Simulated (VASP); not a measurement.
# MgSiN2 (Pna2_1) in VASP: a series of runs

The runs below take MgSiN2 through single point, relaxation of the atoms, with PBEsol.

All numbers are computed with VASP 6.6.1; they aren't measurements. Logs are shortened: lines on timing, memory, paths and dates and some standing lists are left out, and cuts for length are marked.

## (1) The cell of the first run

The structure is orthorhombic, space group Pna2_1 (No. 33). Conventional cell: a = 5.271 Å, b = 6.469 Å, c = 4.984 Å, α = 90.00°, β = 90.00°, γ = 90.00°. Within 2.3 Å of Si (site symmetry 1) lie 4 N at 1.74 to 1.76 Å. Within 2.7 Å of Mg (site symmetry 1) lie 4 N at 2.07 to 2.12 Å. N (site symmetry 1) has 2 Si at 1.76 Å and 2 Mg at 2.10 to 2.12 Å within 2.3 Å. Within 2.3 Å of N (site symmetry 1) lie 2 Si at 1.74 to 1.75 Å and 2 Mg at 2.07 Å.

## (2) Single point, PBEsol

Contents of INCAR:

```
SYSTEM = MgSiN2
PREC = Accurate ; ENCUT = 600
EDIFF = 1E-6 ; ISMEAR = 0
SIGMA = 0.01 ; LREAL = .False.
LASPH = .True. ; NELM = 120
ALGO = Normal ; ISIF = 2
LWAVE = .False. ; LCHARG = .False.
GGA = PS ; NBANDS = 46
GGA_COMPAT = .False.
```

Contents of KPOINTS:

```
Automatic mesh
0
Gamma
  4 3 4
  0 0 0
```

Contents of POSCAR:

```
MgSiN2
1.0
    5.2707800000      0.0000000000      0.0000000000
    0.0000000000      6.4691600000      0.0000000000
    0.0000000000      0.0000000000      4.9840100000
Si Mg N
4 4 8
Direct
    0.5702785778      0.3744332113     -0.0005463876
    0.4297214222      0.6255667887      0.4994536124
    0.9297214222      0.8744332113      0.4994536124
    0.0702785778      0.1255667887     -0.0005463876
    0.5839102719      0.8772722864      0.9874207934
    0.4160897281      0.1227277136      0.4874207934
    0.9160897281      0.3772722864      0.4874207934
    0.0839102719      0.6227277136      0.9874207934
    0.6085705662      0.8446764335      0.4098776318
    0.3914294338      0.1553235665      0.9098776318
    0.8914294338      0.3446764335      0.9098776318
    0.1085705662      0.6553235665      0.4098776318
    0.5482999259      0.4043753788      0.3472479624
    0.4517000741      0.5956246212      0.8472479624
    0.9517000741      0.9043753788      0.8472479624
    0.0482999259      0.0956246212      0.3472479624
```

Potentials or basis: VASP PAW PBE potentials, release 64 (Si, Mg, N).

Command:

```bash
$ cat potpaw_PBE.64/Si/POTCAR potpaw_PBE.64/Mg/POTCAR potpaw_PBE.64/N/POTCAR > POTCAR
$ mpirun -np 1 vasp_std > vasp.out
```

OUTCAR:

```text
SYSTEM = MgSiN2
   PREC = Accurate
   ENCUT = 600
   EDIFF = 1E-6
   ISMEAR = 0
   LREAL = .False.
   LASPH = .True.
   NELM = 120
   ISIF = 2
   GGA = PS

 ion  position               nearest neighbor table
   1  0.570  0.374  0.999-  14 1.74  13 1.75  10 1.76  11 1.76   8 3.03   6 3.04   7 3.04   2 3.07
                             2 3.07   4 3.09   4 3.09   6 3.13   7 3.14   8 3.15   5 3.22   5 3.25
   2  0.430  0.626  0.499-  13 1.74  14 1.75   9 1.76  12 1.76   7 3.03   5 3.04   8 3.04   1 3.07
                             1 3.07   3 3.09   3 3.09   5 3.13   8 3.14   7 3.15   6 3.22   6 3.25
   3  0.930  0.874  0.499-  16 1.74  15 1.75  12 1.76   9 1.76   6 3.03   8 3.04   5 3.04   4 3.07
                             4 3.07   2 3.09   2 3.09   8 3.13   5 3.14   6 3.15   7 3.22   7 3.25
   4  0.070  0.126  0.999-  15 1.74  16 1.75  11 1.76  10 1.76   5 3.03   7 3.04   6 3.04   3 3.07
                             3 3.07   1 3.09   1 3.09   7 3.13   6 3.14   5 3.15   8 3.22   8 3.25
   5  0.584  0.877  0.987-  15 2.07  14 2.07  10 2.10   9 2.12   4 3.03   2 3.04   3 3.04   6 3.08
                             6 3.08   8 3.11   8 3.11   2 3.13   3 3.14   4 3.15   1 3.22   1 3.25
   6  0.416  0.123  0.487-  16 2.07  13 2.07   9 2.10  10 2.12   3 3.03   1 3.04   4 3.04   5 3.08
                             5 3.08   7 3.11   7 3.11   1 3.13   4 3.14   3 3.15   2 3.22   2 3.25
   7  0.916  0.377  0.487-  13 2.07  16 2.07  12 2.10  11 2.12   2 3.03   4 3.04   1 3.04   8 3.08
                             8 3.08   6 3.11   6 3.11   4 3.13   1 3.14   2 3.15   3 3.22   3 3.25
   8  0.084  0.623  0.987-  14 2.07  15 2.07  11 2.10  12 2.12   1 3.03   3 3.04   2 3.04   7 3.08
                             7 3.08   5 3.11   5 3.11   3 3.13   2 3.14   1 3.15   4 3.22   4 3.25
   9  0.609  0.845  0.410-   2 1.76   3 1.76   6 2.10   5 2.12
  10  0.391  0.155  0.910-   1 1.76   4 1.76   5 2.10   6 2.12
  11  0.891  0.345  0.910-   4 1.76   1 1.76   8 2.10   7 2.12
  12  0.109  0.655  0.410-   3 1.76   2 1.76   7 2.10   8 2.12
  13  0.548  0.404  0.347-   2 1.74   1 1.75   7 2.07   6 2.07
  14  0.452  0.596  0.847-   1 1.74   2 1.75   8 2.07   5 2.07
  15  0.952  0.904  0.847-   4 1.74   3 1.75   5 2.07   8 2.07
  16  0.048  0.096  0.347-   3 1.74   4 1.75   6 2.07   7 2.07

  LATTYP: Found a simple orthorhombic cell.
 ALAT       =     4.9840100000
 B/A-ratio  =     1.0575380065
 C/A-ratio  =     1.2979829495

  Lattice vectors:

 A1 = (   0.0000000000,   0.0000000000,   4.9840100000)
 A2 = (   5.2707800000,   0.0000000000,   0.0000000000)
 A3 = (   0.0000000000,   6.4691600000,   0.0000000000)

Analysis of symmetry for initial positions (statically):
=====================================================================
 Subroutine PRICEL returns:
 Original cell was already a primitive cell.

 Routine SETGRP: Setting up the symmetry group for a
 simple orthorhombic supercell.

 Subroutine GETGRP returns: Found  4 space group operations
 (whereof  1 operations were pure point group operations)
 out of a pool of  8 trial point group operations.

The static configuration has the point symmetry C_1 .
 The point group associated with its full space group is C_2v.

Analysis of symmetry for dynamics (positions and initial velocities):
=====================================================================
 Subroutine PRICEL returns:
 Original cell was already a primitive cell.

 Routine SETGRP: Setting up the symmetry group for a
 simple orthorhombic supercell.

 Subroutine GETGRP returns: Found  4 space group operations
 (whereof  1 operations were pure point group operations)
 out of a pool of  8 trial point group operations.

The dynamic configuration has the point symmetry C_1 .
 The point group associated with its full space group is C_2v.

 Subroutine INISYM returns: Found  4 space group operations
 (whereof  1 operations are pure point group operations),
 and found     1 'primitive' translations

----------------------------------------------------------------------------------------

                                     Primitive cell

  volume of cell :     169.9424

  direct lattice vectors                    reciprocal lattice vectors
     5.270780000  0.000000000  0.000000000     0.189725240  0.000000000  0.000000000
     0.000000000  6.469160000  0.000000000     0.000000000  0.154579574  0.000000000
     0.000000000  0.000000000  4.984010000     0.000000000  0.000000000  0.200641652

  length of vectors
     5.270780000  6.469160000  4.984010000     0.189725240  0.154579574  0.200641652

  position of ions in fractional coordinates (direct lattice)
     0.570278578  0.374433211  0.999453612
     0.429721422  0.625566789  0.499453612
     0.929721422  0.874433211  0.499453612
[... 44 lines left out ...]
     0.047431310  0.000000000  0.000000000     0.250000000  0.000000000  0.000000000
     0.000000000  0.051526525  0.000000000     0.000000000  0.333333333  0.000000000
     0.000000000  0.000000000  0.050160413     0.000000000  0.000000000  0.250000000

  Length of vectors
     0.047431310  0.051526525  0.050160413

  Shift w.r.t. Gamma in fractional coordinates (k-lattice)
     0.000000000  0.000000000  0.000000000

 Subroutine IBZKPT returns following result:
 ===========================================

 Found     18 irreducible k-points:

 Following reciprocal coordinates:
            Coordinates               Weight
  0.000000  0.000000  0.000000      1.000000
  0.250000  0.000000  0.000000      2.000000
  0.500000  0.000000  0.000000      1.000000
  0.000000  0.333333  0.000000      2.000000
  0.250000  0.333333  0.000000      4.000000
  0.500000  0.333333  0.000000      2.000000
[... 10 lines left out ...]
  0.250000  0.333333  0.500000      4.000000
  0.500000  0.333333  0.500000      2.000000
   k-points           NKPTS =     18   k-points in BZ     NKDIM =     18   number of bands    NBANDS=     46
   number of dos      NEDOS =    301   number of ions     NIONS =     16
   total plane-waves  NPLWV =  90720
   dimension x,y,z NGX =    42 NGY =   54 NGZ =   40
   dimension x,y,z NGXF=    84 NGYF=  108 NGZF=   80
   ions per type =               4   4   8
   NGX,Y,Z   is equivalent  to a cutoff of  13.25, 13.88, 13.34 a.u.
   NGXF,Y,Z  is equivalent  to a cutoff of  26.49, 27.75, 26.68 a.u.
 SYSTEM =  MgSiN2
   PREC   = accura    normal or accurate (medium, high low for compatibility)
   ISTART =      0    job   : 0-new  1-cont  2-samecut
   ICHARG =      2    charge: 1-file 2-atom 10-const
   ISPIN  =      1    spin polarized calculation?
   LNONCOLLINEAR =      F non collinear calculations
   LSORBIT =      F    spin-orbit coupling
   LASPH  =      T    aspherical Exc in radial PAW
   ENCUT  =  600.0 eV  44.10 Ry    6.64 a.u.  10.53 12.92  9.95*2*pi/ulx,y,z
   NELM   =    120;   NELMIN=  2; NELMDL= -5     # of ELM steps
   EDIFF  = 0.1E-05   stopping-criterion for ELM
   LREAL  =      F    real-space projection
   EDIFFG = 0.1E-04   stopping-criterion for IOM
   NSW    =      0    number of steps for IOM
   IBRION =     -1    ionic relax: 0-MD 1-quasi-New 2-CG
   NFREE  =      0    steps in history (QN), initial steepest desc. (CG)
   ISIF   =      2    stress and relaxation
   ISYM   =      2    0-nonsym 1-usesym 2-fastsym
   POTIM  = 0.5000    time-step for ionic-motion
   TEBEG  =    0.0;   TEEND  =   0.0 temperature during run
   PSTRESS=    0.0 pullay stress
   NELECT =      64.0000    total number of electrons
   NUPDOWN=      -1.0000    fix difference up-down
   EMIN   =  10.00;   EMAX   =-10.00  energy-range for DOS
   EFERMI =   0.00;   METHOD = LEGACY
   ISMEAR =     0;   SIGMA  =   0.01  broadening in eV -4-tet -1-fermi 0-gaus
   EFERMI_NEDOS =   21; number of points for ismear=-14 and -15
   IALGO  =     38    algorithm
   IMIX   =      4    mixing-type and parameters
     AMIX     =   0.40;   BMIX     =  1.00
     AMIX_MAG =   1.60;   BMIX_MAG =  1.00
  volume/ion in A,a.u.               =      10.62        71.68
  Fermi-wavevector in a.u.,A,eV,Ry     =   1.182227  2.234085 19.016333  1.397661
  Thomas-Fermi vector in A             =   2.318485
   LORBIT       =      0    0 simple, 1 ext, 2 COOP (PROOUT), +10 PAW based schemes
   GGA     = PS    functional components
   LHFCALC =     F    Hartree Fock is set to
   AEXX    =    0.0000 exact exchange contribution
   IVDW    =     0    specifies the selected vdW correction
   LEPSILON=     F    determine dielectric tensor
   LRPA    =     F    only Hartree local field effects (RPA)
 non-spin polarized calculation
 Gauss-broadening in eV      SIGMA  =   0.01
  energy-cutoff  :      600.00
  volume of cell :      169.94
 maximum number of plane-waves:      5707
   NGX = 21   NGY = 25   NGZ = 19

 number of electron      64.0000009 magnetization

 Free energy of the ion-electron system (eV)
  ---------------------------------------------------
  ext. energy  EPLUGINS =         0.00000000
  ---------------------------------------------------
  free energy    TOTEN  =      -119.26241157 eV

  energy without entropy =     -119.26241157  energy(sigma->0) =     -119.26241157

 E-fermi :   5.0064     XC(G=0): -10.9252

 val. band max:        4.9591351150   @ k =   0.0000   0.3333   0.5000
 cond. band min:       9.1009395396   @ k =   0.0000   0.0000   0.0000
 fundamental gap:      4.1418044246
 Fermi energy:         5.0064397229

 k-point     1 :       0.0000    0.0000    0.0000
  band No.  band energies     occupation
      1     -11.1809      2.00000
      2      -9.6907      2.00000
      3      -9.5766      2.00000
      4      -8.2427      2.00000
      5      -8.2323      2.00000
      6      -8.0838      2.00000
[... 835 lines left out ...]
     43      13.6148      0.00000
     44      13.6148      0.00000
 [bands above 44 left out]

------------------------ aborting loop because EDIFF is reached ----------------------------------------

  FORCE on cell =-STRESS in cart. coord.  units (eV):
  Direction    XX          YY          ZZ          XY          YZ          ZX
  --------------------------------------------------------------------------------------
  -------------------------------------------------------------------------------------
  Total        0.4544376      0.4369106      0.7265605      0.0000000      0.0000000      0.0000000
  in kB        4.2843326      4.1190920      6.8498442      0.0000000      0.0000000      0.0000000
  external PRESSURE =       5.0844229 kB  Pullay stress =       0.0000000 kB

 VOLUME and BASIS-vectors are now :
 -----------------------------------------------------------------------------
  energy-cutoff  :      600.00
  volume of cell :      169.94
      direct lattice vectors                 reciprocal lattice vectors
     5.270780000  0.000000000  0.000000000     0.189725240  0.000000000  0.000000000
     0.000000000  6.469160000  0.000000000     0.000000000  0.154579574  0.000000000
     0.000000000  0.000000000  4.984010000     0.000000000  0.000000000  0.200641652

 POSITION                                       TOTAL-FORCE (eV/Angst)
 -----------------------------------------------------------------------------------
      3.00581      2.42227      4.98129         0.010366      0.006986     -0.005834
      2.26497      4.04689      2.48928        -0.010366     -0.006986     -0.005834
      4.90036      5.65685      2.48928        -0.010366      0.006986     -0.005834
      0.37042      0.81231      4.98129         0.010366     -0.006986     -0.005834
      3.07766      5.67521      4.92132        -0.000171     -0.003001      0.003894
      2.19312      0.79395      2.42931         0.000171      0.003001      0.003894
[... 8 lines left out ...]
      5.01620      5.85055      4.22269        -0.009408     -0.022299      0.016746
      0.25458      0.61861      1.73069         0.009408      0.022299      0.016746
 -----------------------------------------------------------------------------------
    total drift:                               -0.000000      0.000000      0.000135

  FREE ENERGIE OF THE ION-ELECTRON SYSTEM (eV)
  ---------------------------------------------------
  free  energy   TOTEN  =      -119.2624115685 eV

  energy  without entropy=     -119.2624115685  energy(sigma->0) =     -119.26241157
```

Run time: 79 s. Hardware: 1 thread of Intel Xeon 6975P-C (Granite Rapids), shared host; peak memory 0.36 GiB.

What came out:

```yaml
Free_energy: -119.2624 eV
Pressure: 0.5 GPa
Largest_force: 0.029 eV/Å
Band_gap_on_the_k_mesh: 4.14 eV, indirect (least direct gap 4.51 eV)
```

Forces on the atoms (eV/Å):
```
Si   0.010  0.007 -0.006
Si  -0.010 -0.007 -0.006
Si  -0.010  0.007 -0.006
Si   0.010 -0.007 -0.006
Mg   0.000 -0.003  0.004
Mg   0.000  0.003  0.004
Mg   0.000 -0.003  0.004
Mg   0.000  0.003  0.004
N   -0.004  0.013 -0.015
N    0.004 -0.013 -0.015
N    0.004  0.013 -0.015
N   -0.004 -0.013 -0.015
N    0.009 -0.022  0.017
N   -0.009  0.022  0.017
N   -0.009 -0.022  0.017
N    0.009  0.022  0.017
```

Stress tensor (GPa, compression positive):
```
0.43 0.00 0.00
0.00 0.41 0.00
0.00 0.00 0.68
```

Caveat: the PAW data sets were made with another functional, which shifts forces and pressure a little.

## (3) Relaxation of the atoms, PBEsol

Contents of INCAR:

```
PREC = Accurate ; ENCUT = 520
EDIFF = 1E-7 ; ISMEAR = 0
SIGMA = 0.01 ; LREAL = False
LASPH = True ; NELM = 120
ALGO = Normal ; ISIF = 2
LWAVE = False ; LCHARG = False
GGA = PS ; IBRION = 2
NSW = 100 ; EDIFFG = -0.01
GGA_COMPAT = False ; NELMIN = 4
```

Contents of KPOINTS:

```
Automatic mesh
0
Gamma
  4 3 4
```

Contents of POSCAR:

```
MgSiN2
1.0
    5.2707800000      0.0000000000      0.0000000000
    0.0000000000      6.4691600000      0.0000000000
    0.0000000000      0.0000000000      4.9840100000
Si Mg N
4 4 8
Direct
    0.5693000000      0.3751000000      0.0000000000
    0.4307000000      0.6249000000      0.5000000000
    0.9307000000      0.8751000000      0.5000000000
    0.0693000000      0.1249000000      0.0000000000
    0.5844800000      0.8774500000      0.9866000000
    0.4155200000      0.1225500000      0.4866000000
    0.9155200000      0.3774500000      0.4866000000
    0.0844800000      0.6225500000      0.9866000000
    0.6085900000      0.8447300000      0.4102000000
    0.3914100000      0.1552700000      0.9102000000
    0.8914100000      0.3447300000      0.9102000000
    0.1085900000      0.6552700000      0.4102000000
    0.5485500000      0.4043800000      0.3472000000
    0.4514500000      0.5956200000      0.8472000000
    0.9514500000      0.9043800000      0.8472000000
    0.0485500000      0.0956200000      0.3472000000
```

Potentials or basis: VASP PAW PBE potentials, release 64 (Si, Mg, N).

Command:

```bash
$ cat potpaw_PBE.64/Si/POTCAR potpaw_PBE.64/Mg/POTCAR potpaw_PBE.64/N/POTCAR > POTCAR
$ mpirun -np 1 vasp_std > vasp.out
```

Run time: 5.4 min. Hardware: 1 thread of Intel Xeon 6975P-C (Granite Rapids), shared host; peak memory 0.33 GiB.

It converged, with:

| Quantity | Value |
| --- | --- |
| Free energy | -119.2488 eV |
| Energy gained by relaxing | 0.3 meV/atom |
| Ionic steps | 8 |
| Pressure after relaxing | 0.6 GPa |
| Largest force after relaxing | 0.004 eV/Å |
| Band gap on the k mesh | 4.14 eV, indirect (least direct gap 4.52 eV) |

Forces on the atoms (eV/Å):
```
Si   0.000 -0.003 -0.001
Si   0.000  0.003 -0.001
Si   0.000 -0.003 -0.001
Si   0.000  0.003 -0.001
Mg   0.000 -0.001  0.001
Mg   0.000  0.001  0.001
Mg   0.000 -0.001  0.001
Mg   0.000  0.001  0.001
N   -0.003  0.000  0.002
N    0.003  0.000  0.002
N    0.003  0.000  0.002
N   -0.003  0.000  0.002
N    0.003  0.001 -0.001
N   -0.003 -0.001 -0.001
N   -0.003  0.001 -0.001
N    0.003 -0.001 -0.001
```

Stress tensor (GPa, compression positive):
```
0.51 0.00 0.00
0.00 0.43 0.00
0.00 0.00 0.72
```

The path:
```
step  energy change (eV)  largest force (eV/Å)  pressure (GPa)
   1              0.0000                0.2397            0.69
   2             -0.0009                0.2142            0.57
   3             -0.0038                0.0496            0.62
   4             -0.0043                0.0194            0.58
   5             -0.0044                0.0242            0.56
   6             -0.0045                0.0164            0.56
   7             -0.0045                0.0107            0.56
   8             -0.0045                0.0038            0.56
```

Final structure:
```
Si Mg N
1.0
     5.27078    0.00000    0.00000
     0.00000    6.46916    0.00000
     0.00000    0.00000    4.98401
Si Mg N
4 4 8
Direct
  0.57036 0.37452 0.99942
  0.42964 0.62548 0.49942
  0.92964 0.87452 0.49942
  0.07036 0.12548 0.99942
  0.58388 0.87731 0.98751
  0.41612 0.12269 0.48751
  0.91612 0.37731 0.48751
  0.08388 0.62269 0.98751
  0.60853 0.84470 0.40965
  0.39147 0.15530 0.90965
  0.89147 0.34470 0.90965
  0.10853 0.65530 0.40965
  0.54837 0.40416 0.34742
  0.45163 0.59584 0.84742
  0.95163 0.90416 0.84742
  0.04837 0.09584 0.34742
```

Levels at points of the mesh, in eV from the valence-band top:
| k point | band 28 | band 29 | band 30 | band 31 | band 32 | band 33 | band 34 | band 35 | band 36 | band 37 |
| --- | --- | --- | --- | --- | --- | --- | --- | --- | --- | --- |
| (0.00, 0.00, 0.00) | -0.74 | -0.59 | -0.51 | -0.40 | -0.37 | 4.14 | 5.37 | 5.51 | 5.95 | 6.35 |
| (0.50, 0.00, 0.00) | -0.75 | -0.39 | -0.39 | -0.35 | -0.35 | 5.11 | 5.11 | 6.03 | 6.03 | 6.39 |
| (0.00, 0.00, 0.50) | -0.89 | -0.61 | -0.61 | -0.38 | -0.38 | 5.30 | 5.30 | 5.91 | 5.91 | 6.57 |
| (0.50, 0.00, 0.50) | -1.26 | -0.42 | -0.42 | -0.42 | -0.42 | 5.34 | 5.34 | 5.34 | 5.34 | 6.50 |

Caveat: the PAW data sets were made with another functional, which shifts forces and pressure a little. A k mesh can miss the band edges.
